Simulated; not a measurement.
**BiCl3, one structure, two calculations**

Cell: a computed structure from the Materials Project (it need not be an observed phase).

Space group Pnma (No. 62); a = 7.7094, b = 8.8705, c = 6.3986 Å.

```csv
site,Wyckoff,site symmetry,x,y,z
Bi,4c,.m.,0.5614,0.7500,0.5090
Cl5,8d,1,0.3274,0.9383,0.6404
Cl9,4c,.m.,0.0529,0.2500,0.6422
```

One atom of each set is listed.

First run. All values are calculated (DFT, PBE, plane waves and PAW, scalar-relativistic, 420 eV cutoff, Γ-centred 4×3×5 k-points, Fermi–Dirac smearing 0.02 eV), not measured.

| site | V_zz (10²¹ V/m²) | η |
| --- | --- | --- |
| Bi | -20.1 | 0.71 |
| Cl5 | 12.89 | 0.84 |
| Cl9 | 18.97 | 0.33 |

Second run. The same atoms and settings, except that the functional is r2SCAN and the cutoff is 500 eV.

Question: What does the second run give?

Answer: 

```json
{"site": "Bi", "V_zz": "-22.5", "η": "0.70", "change of V_zz": "-2.37"}
{"site": "Cl5", "V_zz": "12.60", "η": "0.78", "change of V_zz": "-0.29"}
{"site": "Cl9", "V_zz": "18.57", "η": "0.33", "change of V_zz": "-0.40"}
```

The largest change of V_zz is on Bi, from -20.1 to -22.5. In per cent, |V_zz| changes by +12 on Bi, -2 on Cl (all sites that start above 0.5).

Spin–orbit coupling is left out, which by the program's warning shifts gradients at and beside Bi by some per cent, and by up to a factor of two.

Of two timed runs behind this (inputs of 16 atoms), the shorter took 36 s of wall time and the longer 68 s, on one thread of Intel Xeon Platinum 8559C (Emerald Rapids). Launch command: `dft run input.yaml --threads 1 --pin off --max-ram 3072MiB --backend cpu --events-out ev --progress --plain --runs-dir out`. The hosts were shared, so the times are rough. The program was a development build.
